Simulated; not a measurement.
## Cd2SeS: the effect of functional

Crystal: Cd2SeS.

```
CELL_PARAMETERS angstrom
4.20992 0.00000 0.00000
-2.10496 3.64590 0.00000
0.00000 0.00000 6.86482
ATOMIC_POSITIONS crystal
Cd 0.33333 0.66667 0.00964
Cd 0.00000 0.00000 0.49023
Se 0.33333 0.66667 0.62575
S 0.00000 0.00000 0.12238
```

The cell comes from a database or a generator and needn't be the stable form of this composition.

The cell isn't the ideal one: volume scaled by 0.94.

Alike in all runs:

- Program: an electronic-structure code
- Task: single point
- Potentials or basis: all-electron LAPW, scalar-relativistic
- Cutoff: 259 eV (chosen from the basis error)
- Basis error allowed: 0.002 eV/atom
- k mesh: 7 × 7 × 4
- Occupations: fermi-dirac, width 0.05 eV
- Spin: no spin polarisation

One run gave: gap on the mesh 0.55 eV; pressure -2.0 GPa; largest force 0.05 eV/Å. Which functional did it use?
A. r2SCAN
B. LDA
C. PBEsol

B.

| functional | gap on the mesh (eV) | pressure (GPa) | largest force (eV/Å) |
| --- | --- | --- | --- |
| LDA | 0.55 | -2.0 | 0.05 |
| PBEsol | 0.69 | 0.1 | 0.06 |
| r2SCAN | 1.30 | 1.7 | 0.06 |

Wall times with 4 atoms in the input: PBEsol single point, 58 s; r2SCAN single point, 59 s; LDA single point, 66 s. They ran on 2 threads of Intel Xeon at 2.5 GHz (Skylake/Cascade Lake). This isn't a like-for-like benchmark. The hosts were shared, so the times are rough. The program was a development build.
